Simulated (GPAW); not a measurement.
A run of GPAW 26.7.0 is set up as follows.

run.py

```python
from ase import Atoms
from ase.dft.bandgap import bandgap
from ase.io import write
from ase.units import GPa
from gpaw import GPAW, PW

atoms = Atoms(['Ho', 'Te'],
              cell=[[0.0, 3.045, 3.045],
                    [3.045, 0.0, 3.045],
                    [3.045, 3.045, 0.0]],
              scaled_positions=[[0.0, 0.0, 0.0],
                                [0.5, 0.5, 0.5]],
              pbc=True)
atoms.set_initial_magnetic_moments([5.5, 0.0])

calc = GPAW(mode=PW(800),
            xc='PBE',
            kpts={'size': (8, 8, 8), 'gamma': True},
            occupations={'name': 'fermi-dirac', 'width': 0.05},
            nbands=27,
            convergence={'density': 1e-05, 'energy': 1e-05},
            maxiter=150,
            txt='gpaw.txt')
atoms.calc = calc
energy = atoms.get_potential_energy()
forces = atoms.get_forces()
stress = atoms.get_stress()
calc.write('gs.gpw')
write('result.traj', atoms)
print(f'Energy: {energy:.6f} eV')
print('Forces (eV/A):')
print(forces.round(4))
print('Stress (GPa):', (stress / GPa).round(3))
print('Moments:', calc.get_magnetic_moments().round(3))
print('Fermi level:', round(calc.get_fermi_level(), 4), 'eV')
print(f'Gap: {bandgap(calc)[0]:.4f} eV, direct: {bandgap(calc, direct=True)[0]:.4f} eV')
```

Potentials or basis: GPAW PAW data sets (gpaw-data 1.2.1), pw.

Launch:

```sh
$ OMP_NUM_THREADS=1 python run.py
```

(1) What does it give for the pressure?

(2) What does it give for the band gap on the k mesh?

## Answers

(1) 4.7 GPa.

(2) none (metal or under the smearing width).

Caveat: one-centre terms of the f shell are cut off; the magnetic or orbital state may not be the lowest; spin-orbit coupling is left out, which moves the levels of the heavy elements; without U or exact exchange the f levels are misplaced, which can close gaps and shift moments and volumes.

The PBE single point behind this (2 atoms in its input) took 3.7 min on one thread of Arm Neoverse V2. The host was shared with other jobs.
